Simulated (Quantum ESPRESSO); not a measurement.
# In2Au (Fm-3m) in Quantum ESPRESSO: notebook, part 2 of 2

Quantum ESPRESSO 7.5. The steps go on from the part before.

**3. Relaxation of cell and atoms, PBEsol, target pressure 20 GPa, at which the enthalpy is minimised**

pw.in

```
&CONTROL
  calculation = 'vc-relax'
  prefix = 'pwscf'
  outdir = './tmp'
  pseudo_dir = './pseudo'
  tprnfor = .true.
  tstress = .true.
  disk_io = 'low'
  nstep = 40
  forc_conv_thr = 0.0004
  etot_conv_thr = 1d-05
/
&SYSTEM
  ibrav = 0
  nat = 3
  ntyp = 2
  ecutwfc = 64
  ecutrho = 515
  nbnd = 27
  occupations = 'smearing'
  smearing = 'fd'
  degauss = 0.00367493
/
&ELECTRONS
  conv_thr = 6d-10
  electron_maxstep = 120
  mixing_beta = 0.5
/
&IONS
  ion_dynamics = 'bfgs'
/
&CELL
  cell_dynamics = 'bfgs'
  press = 200
  press_conv_thr = 0.3
/
ATOMIC_SPECIES
Au   196.9666 au_pbesol_v1.uspp.F.UPF
In   114.8180 in_pbesol_v1.4.uspp.F.UPF
CELL_PARAMETERS angstrom
   0.0000000000    3.2510000000    3.2510000000
   3.2510000000    0.0000000000    3.2510000000
   3.2510000000    3.2510000000    0.0000000000
ATOMIC_POSITIONS crystal
Au     0.0000000000    0.0000000000    0.0000000000
In     0.7500000000    0.7500000000    0.7500000000
In     0.2500000000    0.2500000000    0.2500000000
K_POINTS automatic
7 7 7 0 0 0
```

Potentials or basis: GBRV 1.5 PBEsol.

The run is started by

```console
> OMP_NUM_THREADS=1 mpirun -n 2 pw.x -nk 2 -in pw.in > pw.out
```

pw.out:

```text
This program is part of the open-source Quantum ESPRESSO suite
     for quantum simulation of materials; please cite
         "P. Giannozzi et al., J. Phys.:Condens. Matter 21 395502 (2009);
         "P. Giannozzi et al., J. Phys.:Condens. Matter 29 465901 (2017);
         "P. Giannozzi et al., J. Chem. Phys. 152 154105 (2020);
     in publications or presentations arising from this work. More details at

     Message from routine setup:
     using ibrav=0 with symmetry is DISCOURAGED, use correct ibrav instead

     K-points division:     npool     =       2
     Subspace diagonalization in iterative solution of the eigenvalue problem:
     a serial algorithm will be used

     G-vector sticks info
     --------------------
     sticks:   dense  smooth     PW     G-vecs:    dense   smooth      PW
     Sum        2677    1333    379                91353    31951    5029

     Using Slab Decomposition

     bravais-lattice index     =            0
     lattice parameter (alat)  =       8.6882  a.u.
     unit-cell volume          =     463.7431 (a.u.)^3
     number of atoms/cell      =            3
     number of atomic types    =            2
     number of electrons       =        37.00
     number of Kohn-Sham states=           27
     kinetic-energy cutoff     =      64.0000  Ry
     charge density cutoff     =     515.0000  Ry
     scf convergence threshold =      6.0E-10
     mixing beta               =       0.5000
     number of iterations used =            8  plain     mixing
[... 232 lines left out ...]
     Davidson diagonalization with overlap
     ethr =  1.00E-13,  avg # of iterations =  2.0

     End of self-consistent calculation

          k = 0.0000 0.0000 0.0000 (  3479 PWs)   bands (ev):

    -0.8483  -0.8483  -0.6047  -0.6047  -0.6047  -0.1670  -0.1670  -0.1670
     0.1598   0.1598   3.0344   7.8820   7.8820   7.8820   9.0168   9.0168
    15.7389  18.0389  18.0389  18.0389  18.6684  18.6684  18.6684  19.2924
    20.2445  20.2445  20.2445
[... 101 lines left out ...]
    -0.7414  -0.7072  -0.5718  -0.3856  -0.3805  -0.3612  -0.3422  -0.2864
    -0.1267   0.0905   7.0346   7.3625   7.4652   8.7972   8.8253   9.1315
     9.5207  11.2293  12.3160  15.6036  17.8454  23.3862  23.5263  24.3774
    25.6383  25.9877  26.9472

          k = 0.4269 0.2134 0.0000 (  3408 PWs)   bands (ev):

    -0.7211  -0.6608  -0.4778  -0.4601  -0.4340  -0.3342  -0.3330  -0.2599
    -0.1625   0.0501   4.8788   7.2660   8.1682   8.4047   8.7507   8.9833
    11.7745  12.2816  14.2859  17.0609  18.6701  19.4027  21.2076  22.5121
    22.9662  25.4312  25.9061
[... 17 lines left out ...]
    -0.6274  -0.6120  -0.6042  -0.4903  -0.3651  -0.3564  -0.3170  -0.1978
    -0.1677  -0.0934   6.8698   7.2299   8.0100   8.4001   8.7772   9.1564
     9.9842  10.3900  12.3399  17.5828  19.7972  20.1954  21.2881  23.5382
    25.5161  25.6462  26.6728

     the Fermi energy is    14.6475 ev

!    total energy              =    -381.14012065 Ry
     estimated scf accuracy    <          1.5E-12 Ry
     smearing contrib. (-TS)   =      -0.00052085 Ry
     internal energy E=F+TS    =    -381.13959980 Ry

     The total energy is F=E-TS. E is the sum of the following terms:
     one-electron contribution =     -60.87892564 Ry
     hartree contribution      =      68.94341276 Ry
     xc contribution           =    -137.16331272 Ry
     ewald contribution        =    -252.04077420 Ry

     convergence has been achieved in  15 iterations

     Forces acting on atoms (cartesian axes, Ry/au):

     atom    1 type  1   force =     0.00000000    0.00000000   -0.00000000
     atom    2 type  2   force =    -0.00000000    0.00000000    0.00000000
     atom    3 type  2   force =     0.00000000   -0.00000000   -0.00000000

     Total force =     0.000000     Total SCF correction =     0.000000

     Computing stress (Cartesian axis) and pressure

          total   stress  (Ry/bohr**3)                   (kbar)     P=      200.28
   0.00136144  -0.00000000  -0.00000000          200.28       -0.00       -0.00
  -0.00000000   0.00136144  -0.00000000           -0.00      200.28       -0.00
  -0.00000000   0.00000000   0.00136144           -0.00        0.00      200.28

=------------------------------------------------------------------------------=
   JOB DONE.
=------------------------------------------------------------------------------=
```

Hardware: 2 MPI ranks of Arm Neoverse V2, shared host.

What came out:

* Free energy: -5185.6755 eV
* Relaxed volume: 19.43 Å³/atom
* Relaxed cell: a = 4.352 Å, b = 4.352 Å, c = 4.352 Å, α = 60.00°, β = 60.00°, γ = 60.00°
* Space group after relaxing (to 0.05 Å): Fm-3m (No. 225)
* Energy change on relaxing (the enthalpy is what falls): +176.4 meV/atom
* Ionic steps: 6
* Pressure after relaxing: 20.0 GPa
* Band gap on the k mesh: none (metal or under the smearing width)

Step by step:
| step | energy change (eV) | largest force (eV/Å) | pressure (GPa) | volume (Å³) |
| --- | --- | --- | --- | --- |
| 1 | 0.0000 | 0.0000 | 0.21 | 68.72 |
| 2 | 0.1878 | 0.0000 | 10.06 | 62.02 |
| 3 | 0.7924 | 0.0000 | 26.42 | 56.47 |
| 4 | 0.5010 | 0.0000 | 19.26 | 58.52 |
| 5 | 0.5277 | 0.0000 | 19.96 | 58.30 |
| 6 | 0.5293 | 0.0000 | 20.00 | 58.29 |

Final structure:
```yaml
crystal:
  lattice:
    - [0.00000, 3.07743, 3.07743]
    - [3.07743, 0.00000, 3.07743]
    - [3.07743, 3.07743, 0.00000]
  atoms:
    - { symbol: Au, position: [0.00000, 0.00000, 0.00000] }
    - { symbol: In, position: [0.75000, 0.75000, 0.75000] }
    - { symbol: In, position: [0.25000, 0.25000, 0.25000] }
```

Caveat: the volume moved by over 15 % at a fixed basis, so the end points are rough. Spin-orbit coupling is left out, which matters for the levels of Au.

**4. Relaxation of cell and atoms, PBEsol, target pressure 30 GPa, at which the enthalpy is minimised**

Changes to pw.in since step 3:

```diff
@@ -33,3 +33,3 @@
   cell_dynamics = 'bfgs'
-  press = 200
+  press = 300
   press_conv_thr = 0.3
```

Potentials or basis: GBRV 1.5 PBEsol.

The run is started by

```console
> OMP_NUM_THREADS=1 mpirun -n 2 pw.x -nk 2 -in pw.in > pw.out
```

pw.out:

```text
This program is part of the open-source Quantum ESPRESSO suite
     for quantum simulation of materials; please cite
         "P. Giannozzi et al., J. Phys.:Condens. Matter 21 395502 (2009);
         "P. Giannozzi et al., J. Phys.:Condens. Matter 29 465901 (2017);
         "P. Giannozzi et al., J. Chem. Phys. 152 154105 (2020);
     in publications or presentations arising from this work. More details at

     Message from routine setup:
     using ibrav=0 with symmetry is DISCOURAGED, use correct ibrav instead

     K-points division:     npool     =       2
     Subspace diagonalization in iterative solution of the eigenvalue problem:
     a serial algorithm will be used

     G-vector sticks info
     --------------------
     sticks:   dense  smooth     PW     G-vecs:    dense   smooth      PW
     Sum        2677    1333    379                91353    31951    5029

     Using Slab Decomposition

     bravais-lattice index     =            0
     lattice parameter (alat)  =       8.6882  a.u.
     unit-cell volume          =     463.7431 (a.u.)^3
     number of atoms/cell      =            3
     number of atomic types    =            2
     number of electrons       =        37.00
     number of Kohn-Sham states=           27
     kinetic-energy cutoff     =      64.0000  Ry
     charge density cutoff     =     515.0000  Ry
     scf convergence threshold =      6.0E-10
     mixing beta               =       0.5000
     number of iterations used =            8  plain     mixing
     energy convergence thresh.=      1.0E-05
     force convergence thresh. =      4.0E-04
     press convergence thresh. =      3.0E-01
     Exchange-correlation= SLA  PW   PSX  PSC
                           (   1   4  10   8   0   0   0)
     nstep                     =           40

     celldm(1)=   8.688220  celldm(2)=   0.000000  celldm(3)=   0.000000
     celldm(4)=   0.000000  celldm(5)=   0.000000  celldm(6)=   0.000000

     crystal axes: (cart. coord. in units of alat)
               a(1) = (   0.000000   0.707107   0.707107 )
               a(2) = (   0.707107   0.000000   0.707107 )
               a(3) = (   0.707107   0.707107   0.000000 )

     reciprocal axes: (cart. coord. in units 2 pi/alat)
               b(1) = ( -0.707107  0.707107  0.707107 )
               b(2) = (  0.707107 -0.707107  0.707107 )
               b(3) = (  0.707107  0.707107 -0.707107 )

     PseudoPot. # 1 for Au read from file:
     au_pbesol_v1.uspp.F.UPF
     Pseudo is Ultrasoft + core correction, Zval = 11.0
     Generated by new atomic code, or converted to UPF format
     Using radial grid of  985 points,  7 beta functions with:
                l(1) =   0
                l(2) =   0
                l(3) =   1
                l(4) =   1
                l(5) =   2
                l(6) =   2
                l(7) =   3
     Q(r) pseudized with  6 coefficients,  rinner =    1.900   1.900   1.900
                                                       1.900   1.900   1.900
                                                       1.900

     PseudoPot. # 2 for In read from file:
     in_pbesol_v1.4.uspp.F.UPF
     Pseudo is Ultrasoft + core correction, Zval = 13.0
     Generated by new atomic code, or converted to UPF format
     Using radial grid of  889 points,  6 beta functions with:
                l(1) =   0
                l(2) =   0
                l(3) =   1
                l(4) =   1
                l(5) =   2
                l(6) =   2
     Q(r) pseudized with  6 coefficients,  rinner =    1.400   1.400   1.400
                                                       1.400   1.400

     atomic species   valence    mass     pseudopotential
     Au               11.00   196.96660     Au( 1.00)
     In               13.00   114.81800     In( 1.00)

     48 Sym. Ops., with inversion, found

   Cartesian axes

     site n.     atom                  positions (alat units)
         1        Au     tau(   1) = (   0.0000000   0.0000000   0.0000000  )
         2        In     tau(   2) = (   1.0606602   1.0606602   1.0606602  )
         3        In     tau(   3) = (   0.3535534   0.3535534   0.3535534  )

     number of k points=    20  Fermi-Dirac smearing, width (Ry)=  0.0037
                       cart. coord. in units 2pi/alat
        k(    1) = (   0.0000000   0.0000000   0.0000000), wk =   0.0058309
        k(    2) = (   0.1010153   0.1010153  -0.1010153), wk =   0.0466472
[... 1554 lines left out ...]

     End of BFGS Geometry Optimization

     Final enthalpy           =    -380.3504801568 Ry

Begin final coordinates
     new unit-cell volume =    375.03453 a.u.^3 (    55.57438 Ang^3 )
     density =     12.74671 g/cm^3

CELL_PARAMETERS (angstrom)
   0.000000000   3.028876424   3.028876424
   3.028876424   0.000000000   3.028876424
   3.028876424   3.028876424   0.000000000

ATOMIC_POSITIONS (crystal)
Au              -0.0000000000       -0.0000000000        0.0000000000
In               0.7500000000        0.7500000000        0.7500000000
In               0.2500000000        0.2500000000        0.2500000000
End final coordinates

     Final scf calculation at the relaxed structure.
     The G-vectors are recalculated for the final unit cell
     Results may differ from those at the preceding step.

     G-vector sticks info
     --------------------
     sticks:   dense  smooth     PW     G-vecs:    dense   smooth      PW
     Sum        2335    1159    349                74177    25893    4111

     Using Slab Decomposition

     bravais-lattice index     =            0
     lattice parameter (alat)  =       8.6882  a.u.
     unit-cell volume          =     375.0345 (a.u.)^3
     number of atoms/cell      =            3
     number of atomic types    =            2
     number of electrons       =        37.00
     number of Kohn-Sham states=           27
     kinetic-energy cutoff     =      64.0000  Ry
     charge density cutoff     =     515.0000  Ry
     scf convergence threshold =      6.0E-12
     mixing beta               =       0.5000
     number of iterations used =            8  plain     mixing
     press convergence thresh. =      3.0E-01
     Exchange-correlation= SLA  PW   PSX  PSC
                           (   1   4  10   8   0   0   0)

     celldm(1)=   8.688220  celldm(2)=   0.000000  celldm(3)=   0.000000
     celldm(4)=   0.000000  celldm(5)=   0.000000  celldm(6)=   0.000000

     crystal axes: (cart. coord. in units of alat)
               a(1) = (   0.000000   0.658794   0.658794 )
               a(2) = (   0.658794   0.000000   0.658794 )
               a(3) = (   0.658794   0.658794   0.000000 )

     reciprocal axes: (cart. coord. in units 2 pi/alat)
               b(1) = ( -0.758963  0.758963  0.758963 )
               b(2) = (  0.758963 -0.758963  0.758963 )
               b(3) = (  0.758963  0.758963 -0.758963 )

     PseudoPot. # 1 for Au read from file:
     au_pbesol_v1.uspp.F.UPF
     Pseudo is Ultrasoft + core correction, Zval = 11.0
     Generated by new atomic code, or converted to UPF format
     Using radial grid of  985 points,  7 beta functions with:
                l(1) =   0
                l(2) =   0
                l(3) =   1
                l(4) =   1
                l(5) =   2
                l(6) =   2
                l(7) =   3
     Q(r) pseudized with  6 coefficients,  rinner =    1.900   1.900   1.900
                                                       1.900   1.900   1.900
                                                       1.900

     PseudoPot. # 2 for In read from file:
     in_pbesol_v1.4.uspp.F.UPF
     Pseudo is Ultrasoft + core correction, Zval = 13.0
     Generated by new atomic code, or converted to UPF format
     Using radial grid of  889 points,  6 beta functions with:
                l(1) =   0
                l(2) =   0
                l(3) =   1
                l(4) =   1
                l(5) =   2
                l(6) =   2
     Q(r) pseudized with  6 coefficients,  rinner =    1.400   1.400   1.400
                                                       1.400   1.400

     atomic species   valence    mass     pseudopotential
     Au               11.00   196.96660     Au( 1.00)
     In               13.00   114.81800     In( 1.00)

     48 Sym. Ops., with inversion, found

   Cartesian axes

     site n.     atom                  positions (alat units)
         1        Au     tau(   1) = (   0.0000000   0.0000000  -0.0000000  )
         2        In     tau(   2) = (   0.9881909   0.9881909   0.9881909  )
         3        In     tau(   3) = (   0.3293970   0.3293970   0.3293970  )

     number of k points=    20  Fermi-Dirac smearing, width (Ry)=  0.0037
                       cart. coord. in units 2pi/alat
        k(    1) = (   0.0000000   0.0000000   0.0000000), wk =   0.0058309
        k(    2) = (   0.1084232   0.1084232  -0.1084232), wk =   0.0466472
        k(    3) = (   0.2168465   0.2168465  -0.2168465), wk =   0.0466472
        k(    4) = (   0.3252697   0.3252697  -0.3252697), wk =   0.0466472
        k(    5) = (   0.2168465  -0.0000000  -0.0000000), wk =   0.0349854
        k(    6) = (   0.3252697   0.1084232  -0.1084232), wk =   0.1399417
[... 12 lines left out ...]
        k(   19) = (  -0.1084232  -0.5421162   0.7589627), wk =   0.1399417
        k(   20) = (  -0.0000000  -0.4336930   0.6505394), wk =   0.1399417

     Dense  grid:    74177 G-vectors     FFT dimensions: (  60,  60,  60)

     Smooth grid:    25893 G-vectors     FFT dimensions: (  45,  45,  45)

     Initial potential from superposition of free atoms

     starting charge      33.9999, renormalised to      37.0000
     Starting wfcs are   27 randomized atomic wfcs

     Self-consistent Calculation

     iteration #  1     ecut=    64.00 Ry     beta= 0.50
     Davidson diagonalization with overlap
     c_bands:  1 eigenvalues not converged
     ethr =  1.00E-06,  avg # of iterations = 17.2

     total energy              =    -379.61483061 Ry
     estimated scf accuracy    <       4.92019762 Ry

     iteration #  2     ecut=    64.00 Ry     beta= 0.50
     Davidson diagonalization with overlap
     ethr =  1.00E-02,  avg # of iterations =  2.0
[... 231 lines left out ...]
          total   stress  (Ry/bohr**3)                   (kbar)     P=      298.09
   0.00202637   0.00000000   0.00000000          298.09        0.00        0.00
   0.00000000   0.00202637  -0.00000000            0.00      298.09       -0.00
   0.00000000   0.00000000   0.00202637            0.00        0.00      298.09

=------------------------------------------------------------------------------=
   JOB DONE.
=------------------------------------------------------------------------------=
```

Results:

```
Free energy                                            : -5185.2349 eV
Relaxed volume                                         : 18.52 Å³/atom
Relaxed cell                                           : a = 4.283 Å, b = 4.283 Å, c = 4.283 Å, α = 60.00°, β = 60.00°, γ = 60.00°
Space group after relaxing (to 0.05 Å)                 : Fm-3m (No. 225)
Energy change on relaxing (the enthalpy is what falls) : +316.5 meV/atom
Ionic steps                                            : 6
Pressure after relaxing                                : 29.8 GPa
Band gap on the k mesh                                 : none (metal or under the smearing width)
```

Step by step:
```tsv
step	energy change (eV)	largest force (eV/Å)	pressure (GPa)	volume (Å³)
1	0.0000	0.0000	0.21	68.72
2	0.4680	0.0000	18.39	58.80
3	1.3130	0.0000	37.89	53.85
4	0.9169	0.0000	29.27	55.75
5	0.9476	0.0000	29.96	55.58
6	0.9494	0.0000	30.00	55.57
```

Final structure:
```
Au In
1.0
     0.00000    3.02888    3.02888
     3.02888    0.00000    3.02888
     3.02888    3.02888    0.00000
Au In
1 2
Cartesian
  0.0000 0.0000 0.0000
  4.5433 4.5433 4.5433
  1.5144 1.5144 1.5144
```

Levels at points of the mesh, in eV from the Fermi level:
| k point | band 16 | band 17 | band 18 | band 19 | band 20 | band 21 | band 22 | band 23 |
| --- | --- | --- | --- | --- | --- | --- | --- | --- |
| (0.00, 0.00, 0.00) | -5.84 | 1.38 | 3.54 | 3.54 | 3.54 | 4.17 | 4.17 | 4.17 |

Caveat: the volume moved by over 15 % at a fixed basis, so the end points are rough.

**5. Overview**

| cell | gap on the mesh (eV) | pressure (GPa) |
| --- | --- | --- |
| relaxed to 10 GPa | none | 10.2 |
| relaxed to 20 GPa | none | 20.0 |
| relaxed to 30 GPa | none | 29.8 |

Alike in all rows: task relaxation of cell and atoms; level PBEsol; potentials or basis GBRV 1.5 PBEsol; no spin polarisation; k mesh 7 × 7 × 7; cutoff (eV) 871; smearing fermi-dirac 0.05 eV.

Caveats: the volume moved by over 15 % at a fixed basis, so the end points are rough (some runs).

Total energies depend on the potentials used, so only differences within one code and one set of settings carry meaning.
